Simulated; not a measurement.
YbZnSn with scf.occupations.method, scf.occupations.width changed

All numbers are calculated (PBE, no spin polarisation, no spin-orbit coupling; PAW set soft_2, 420 eV, k-mesh 9×9×4), not measured. These are the settings of the reference run.

Cell:

```
Yb Zn Sn
1.0
     4.68194    0.00000    0.00000
    -2.34097    4.05468    0.00000
     0.00000    0.00000    7.38478
Yb Zn Sn
2 2 2
Direct
  0.00000 0.00000 0.25152
  0.00000 0.00000 0.75152
  0.33333 0.66667 0.06131
  0.66667 0.33333 0.56131
  0.33333 0.66667 0.47687
  0.66667 0.33333 0.97687
```

The reference run of this cell is solved again as a single point with these keys changed:

| key | reference run | changed run |
| --- | --- | --- |
| scf.occupations.method | gaussian | cold |
| scf.occupations.width | 0.05 | 0.001 |

Q: Does this change matter?

A: 

```
                                    quantity  reference run  changed run
energy, changed less reference (meV an atom)              0          0.1
                              pressure (GPa)            0.0          0.0
                        largest force (eV/Å)           0.00         0.00
                        gap on the mesh (eV)           0.00         0.00
```

The results hardly move, so these settings together matter little here. It took 11 iterations.

Caveats: the reference run: 4f shell without a U, which puts 4f levels too near the Fermi level; a single point, atoms not relaxed again.

Cost: of two timed runs behind this (inputs of 6 atoms), the shorter took 8.6 s of wall time and the longer 42 s, on 8 threads of Arm Neoverse V1. Of these: PBE cell relaxation, 42 s. Launch command: `dft run input.yaml --threads 8 --pin off --max-ram 14336MiB --backend cpu --events-out ev --progress --plain --runs-dir out`. The hosts were shared, so the times are rough. The program was a development build.
